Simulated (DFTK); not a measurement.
Na under changes of volume

One of the cells (39.256 Å³/atom); the others are scaled copies at fixed shape and fractional positions:

```
Na
1.0
    -2.14100    2.14100    2.14100
     2.14100   -2.14100    2.14100
     2.14100    2.14100   -2.14100
Na
1
Cartesian
  0.0000 0.0000 0.0000
```

| Quantity | Value |
| --- | --- |
| Program | DFTK 0.8.2 |
| Functional | LDA |
| Potentials or basis | dojo.nc.sr.lda.v0_4_1.standard.upf (LDA) |
| Cutoff | 1197 eV |
| k mesh | 6 × 6 × 6 |
| Occupations | fermi-dirac, width 0.05 eV |
| Spin | no spin polarisation |

```csv
volume (Å³/atom),energy over the lowest point (meV/atom),pressure (GPa)
36.901,0.00,-0.7
37.686,3.60,-0.8
38.471,7.79,-0.9
39.256,?,?
40.041,17.70,-1.1
40.827,23.31,-1.2
41.612,29.31,-1.3
```

Q: What does the run at 39.256 Å³/atom give?

A: Energy over the lowest point 12.51 meV/atom; pressure -1.0 GPa.

Worked out: A Birch-Murnaghan fit of order 3 (a polynomial in V^(-2/3)) to the other rows has no minimum within the range. It gives 12.51 meV/atom at 39.256 Å³/atom, against the run's 12.51, and -dE/dV = -1.0 GPa, against -1.0.

Energies are extrapolated to zero smearing.

Caveats: the minimum lies near or beyond the end of the volumes run.

Timing: 7 timed runs behind this (LDA single point) took 12 to 17 s of wall time each (median 16 s), on one thread of Intel Xeon 6975P-C (Granite Rapids). Launch command: `julia --threads=1 run.jl`. The hosts were shared with other jobs, which can slow a run.
